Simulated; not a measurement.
# YCuO₂, a database entry at a rescaled volume

```
Y O Cu
1.0
     3.49631    0.00000    0.00000
    -1.74815    3.02789    0.00000
     0.00000    0.00000   22.53279
Y O Cu
4 8 4
Direct
  0.00000 0.00000 0.00000
  0.00000 0.00000 0.50000
  0.00000 0.00000 0.25000
  0.00000 0.00000 0.75000
  0.33330 0.66670 0.04525
  0.33330 0.66670 0.54525
  0.66660 0.33330 0.29525
  0.66660 0.33330 0.79525
  0.33330 0.66670 0.20475
  0.33330 0.66670 0.70475
  0.66670 0.33340 0.45475
  0.66670 0.33340 0.95475
  0.33330 0.66670 0.12500
  0.33330 0.66670 0.62500
  0.66660 0.33330 0.37500
  0.66660 0.33330 0.87500
```

Level: PBE, with U_eff = 2.05 eV on Cu d (all-electron-ortho-atomic projectors), collinear spin; 420 eV; 8×8×1 Γ-centred mesh; fermi-dirac occupations (width 0.1 eV); the program, fixed geometry.

The state carries no moments; the state need not be the lowest.

- Electronic structure: The gap is 3.07 eV, indirect or between spins (the least direct gap found is 3.13 eV). A semilocal functional usually gives too small a gap.
- Charges: Bader charges in e: Y +2.16, Cu +0.50, O -1.33. In the mean Y gives up most and O takes most.
- Contacts: O–Cu at 1.80 Å: least valence density 0.93 e/Å³ and ELF 0.25 there. Y–O at 2.26 Å: least valence density 0.44 e/Å³ and ELF 0.17 there. These are pseudo-fields; inside the PAW spheres they differ from the all-electron ones.
- Stress: The pressure is 6.5 GPa (compression positive), so with the atoms held at these fractions the cell would first expand. The principal stresses 5.2, 5.2, 9.2 GPa differ, so its shape would change too.
- Forces: The largest is on O9 (and as large on other atoms): 0.31 eV/Å, components (0.00, 0.00, 0.31). It makes 180° with the line to a nearest neighbour, Cu13 at 1.80 Å, pointing away from it.

Origin: a database entry at a rescaled volume. Caveats: the input typed no starting moments.

Cost: the run behind this (16 atoms in its input) took 2.4 min of wall time on 2 threads (processor not recorded). The program was a development build.
